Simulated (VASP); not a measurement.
Runs of VASP 6.6.1 on EuGe2. It takes space group P-3m1 (No. 164, trigonal). Conventional cell: a = 4.358 Å, b = 4.358 Å, c = 4.291 Å, α = 90.00°, β = 90.00°, γ = 120.00°. Around Eu (site symmetry -3m) lie 12 Ge at 3.26 to 3.35 Å. Ge (site symmetry 3m) has 3 Ge at 2.52 Å as nearest neighbours. The cell comes from a database or a generator and needn't be the stable form of this composition.

| level | U | gap on the mesh (eV) | pressure (GPa) | moment (μB) | largest force (eV/Å) |
| --- | --- | --- | --- | --- | --- |
| r2SCAN+U | Eu f U = 4 eV | none | 0.8 | 7.02 | 0.07 |
| r2SCAN | - | none | -0.8 | 6.95 | 0.09 |
| r2SCAN+U | Eu f U = 2 eV | none | 0.1 | 6.98 | 0.08 |
| r2SCAN+U | Eu f U = 8 eV | none | (c) | (d) | 0.06 |
| r2SCAN+U | Eu f U = 5 eV | none | (b) | 7.04 | 0.07 |
| r2SCAN+U | Eu f U = 6 eV | none | 1.4 | (a) | 0.07 |
| r2SCAN+U | Eu f U = 3 eV | none | 0.4 | 7.00 | 0.08 |

Alike in all rows: task density of states; potentials or basis VASP PAW PBE potentials, release 64 (Eu, Ge_d); spin collinear, ferromagnetic start; cell as given; k mesh 5 × 5 × 5; cutoff (eV) 520; smearing tetrahedron.

Q: Fill in the values left out.

A: (a) 7.05; (b) 1.1; (c) 1.9; (d) 7.06.

Caveats: the PAW data sets were made with another functional, which shifts forces and pressure a little; spin-orbit coupling is left out, which moves the levels of the heavy elements; tetrahedron occupations give inexact forces and stress in metals; without U or exact exchange the f levels are misplaced, which can close gaps and shift moments and volumes (some runs).

A k mesh can miss the band edges, and the runs leave out spin-orbit coupling on Eu, Ge.

A gap of «none» marks a metal or a gap under the smearing width.

Cost: 7 timed runs behind this (inputs of 3 atoms) needed 3.8 to 4.5 min of wall time each (median 4.2 min), on one MPI rank of Intel Xeon Platinum 8488C (Sapphire Rapids). Launch command: `mpirun -np 1 vasp_std > vasp.out`. The hosts were shared with other jobs.
